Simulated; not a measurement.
**Hg₃S₂F₂: gradients before and after relaxing the atoms**

Start: an entry of the Crystallography Open Database (COD).

Space group I2_13 (No. 199); a = 8.1400 Å.

```
site  Wyckoff  site symmetry       x       y       z
  Hg      12b            2..  0.3280  0.0000  0.2500
   S       8a            .3.  0.2880  0.2880  0.2880
   F       8a            .3.  0.0400  0.0400  0.0400
```

One atom of each set is listed; the run and its k-mesh use a cell of 14 atoms with edges of 7.05, 7.05, 7.05 Å.

The numbers come from a DFT calculation (PBE, plane waves and PAW, scalar-relativistic, 420 eV cutoff, Γ-centred 4×4×4 k-points, Fermi–Dirac smearing 0.02 eV).

The largest force at the start is 0.55 eV/Å. Relaxing the ions at fixed cell moves them by 0.073 Å at most (atom 12, F) and 0.046 Å rms.

| site | moved (Å) | first shell before | first shell after | V_zz before (10²¹ V/m²) | η before |
| --- | --- | --- | --- | --- | --- |
| Hg | 0.006 | 2 S at 2.39 Å; also 4 F at 2.61–2.92 Å | 2 S at 2.41 Å; also 4 F at 2.59–2.98 Å | -47.7 | 0.35 |
| S | 0.044 | 3 Hg at 2.39 Å | 3 Hg at 2.41 Å | -3.94 | 0.00 |
| F | 0.073 | 6 Hg at 2.61–2.92 Å | 6 Hg at 2.59–2.98 Å | -1.39 | 0.00 |

Q: What are V_zz and η after the relaxation?

A: 

| site | V_zz after | η after | change of V_zz |
| --- | --- | --- | --- |
| Hg | -44.8 | 0.39 | +2.98 |
| S | -2.54 | 0.00 | +1.40 |
| F | -1.90 | 0.00 | -0.51 |

The largest change of V_zz is on Hg, from -47.7 to -44.8. In per cent, |V_zz| changes by -6 on Hg, -36 on S, +36 on F (all sites that start above 0.5).

Spin–orbit coupling is left out, which by the program's warning shifts gradients at and beside Hg by some per cent, and by up to a factor of two.

Cost: of two timed runs behind this (inputs of 14 atoms), the shorter took 27 s of wall time and the longer 57 s, on one thread of Arm Neoverse V1. Launch command: `dft run input.yaml --threads 1 --pin off --max-ram 2560MiB --backend cpu --events-out ev --progress --plain --runs-dir out`. The hosts were shared, so the times are rough. The program was a development build.
